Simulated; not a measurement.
## MoSe₂ as a strained film

All numbers below come from an electronic-structure code, DFT PBE+D3(BJ), scalar-relativistic, plane waves, PAW. Settings: 420 eV cutoff, 9×9×2 k-mesh, Gaussian smearing of 0.02 eV, no spin polarisation.

Starting point, cell and atoms relaxed:

```xyz
6
Lattice="3.2771 0.0000 0.0000 -1.6385 2.8380 0.0000 0.0000 0.0000 12.7379" Properties=species:S:1:pos:R:3 pbc="T T T"
Mo    1.6385    0.9460    3.1845
Mo    0.0000    1.8920    9.5534
Se    0.0000    1.8920    4.8586
Se    1.6385    0.9460   11.2275
Se    0.0000    1.8920    1.5103
Se    1.6385    0.9460    7.8793
```

The a-b plane is strained alike in both directions, as on a substrate, while c and the atoms relax within the symmetry that the strain leaves. Stress is positive in compression; energies are free energies at the smearing used, per atom.

```csv
strain (%),c (Å),σ in plane (GPa),ΔE (meV/atom)
-4.5,12.9809,11.81,60.66
-3.0,12.8946,7.42,26.07
-1.5,12.8130,3.50,6.31
+0.0,12.7379,-0.01,0.00
+1.5,12.6563,-3.14,5.95
+3.0,12.5842,-5.96,23.09
+4.5,12.5119,-8.49,50.47
```

Q: Get the biaxial modulus twice, from the stresses and from the energies of the innermost pair.

A: From stress: M = −Δσ/Δε = (3.50 − (-3.14)) / 0.030 = 221 GPa. Two in-plane directions each store σε/2, so the energy density is Mε²: M = (mean ΔE)/(V ε²) = 6.13 meV / (19.745 Å³ × 0.015²) × 0.16022 GPa Å³/meV = 221 GPa. The two agree.

Q: How well does Mε², with M from the stresses, predict the outermost points?

A: 55.2 meV predicted against 60.7 computed at -4.5 %; 55.2 meV predicted against 50.5 computed at +4.5 %. Compression costs more than stretching, the usual sign of bonds that stiffen as they shorten.

Q: How does c respond, and up to what thickness can a film with 1 % or 2 % misfit stay coherent on a thick substrate?

A: c answers with ε_c = −0.41 ε. In an isotropic solid that ratio is 2ν/(1 − ν), so ν = r/(2 + r) = 0.17. A film of thickness h stores Mε²h per area, 22.1 mJ/m² per nm at 1 %. The Matthews–Blakeslee balance for pure edge misfit dislocations, h = b/(8πf(1 + ν)) × (ln(h/b) + 1), with b taken as the in-plane vector a = 3.28 Å, solved by iteration, gives 3.9 nm at f = 1 % and 1.3 nm at 2 %. This is an isotropic estimate in which the moduli cancel; the real Burgers vector, glide system, anisotropy and slow kinetics can shift it by a factor of a few, mostly upward.

Cost: 14 of the runs behind this (inputs of 6 atoms) needed 12 to 57 s of wall time each (median 35 s), on one thread of Intel Xeon Platinum 8259CL (Skylake/Cascade Lake), where recorded. Of these: PBE+D3(BJ) single point, 12 s; PBE+D3(BJ) cell relaxation (6 runs), 33 to 57 s each. The times give a sense of scale, and aren't a controlled comparison. Some hosts were shared, and the program was a development build.
